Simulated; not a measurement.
**Calculated quadrupolar parameters for CdS**

The cell is a Materials Project structure (computed, not necessarily an observed phase), taken as it stands.

```xyz
4
Lattice="4.1688 0.0000 0.0000 -2.0844 3.6103 0.0000 0.0000 0.0000 6.7796" Properties=species:S:1:pos:R:3 pbc="T T T"
Cd    2.0844    1.2034    3.3913
Cd    0.0000    2.4069    0.0015
S     2.0844    1.2034    5.9442
S     0.0000    2.4069    2.5544
```

Atoms are numbered from 1 in the order listed; like atoms form one site, named after its first atom.

The numbers come from a DFT calculation (PBE, plane waves and PAW, scalar-relativistic, 420 eV cutoff, Γ-centred 9×9×5 k-points, Fermi–Dirac smearing 0.01 eV).

C_Q = eQV_zz/h, which is 24.18 MHz for Q = 1 b and V_zz = 10²¹ V/m²; η = (V_xx − V_yy)/V_zz.

³³S: I = 3/2, Q = -69.40 mb. Quadrupole moments are those of Pyykkö's year-2017 table.

Question: What field gradients does the calculation give at each kind of site?

Answer: 

```
site  atoms (order as listed)     first shell  V_xx, V_yy, V_zz (10²¹ V/m²)     η  C_Q (MHz)
  Cd                     1, 2   4 S at 2.55 Å            -0.12, -0.12, 0.24  0.00          –
   S                     3, 4  4 Cd at 2.55 Å              0.00, 0.00, 0.00     –         ≈0
```

An axis of threefold or higher order runs through Cd, so V_zz lies along it and η is zero.

Cd has no stable isotope with a ground-state quadrupole moment in the table, so no C_Q is given.

Without spin–orbit coupling (the program notes it for Cd) the gradients can shift by some per cent, and by up to a factor of two, as the program warns.

Hardware: 1 thread of Arm Neoverse N1 (aarch64; 36 cores open to the job, memory cap 3.0 GiB, no GPU), a shared host with a load of 0.9 a core. Wall time 24 s, CPU time 23 s, peak memory 0.4 GiB.
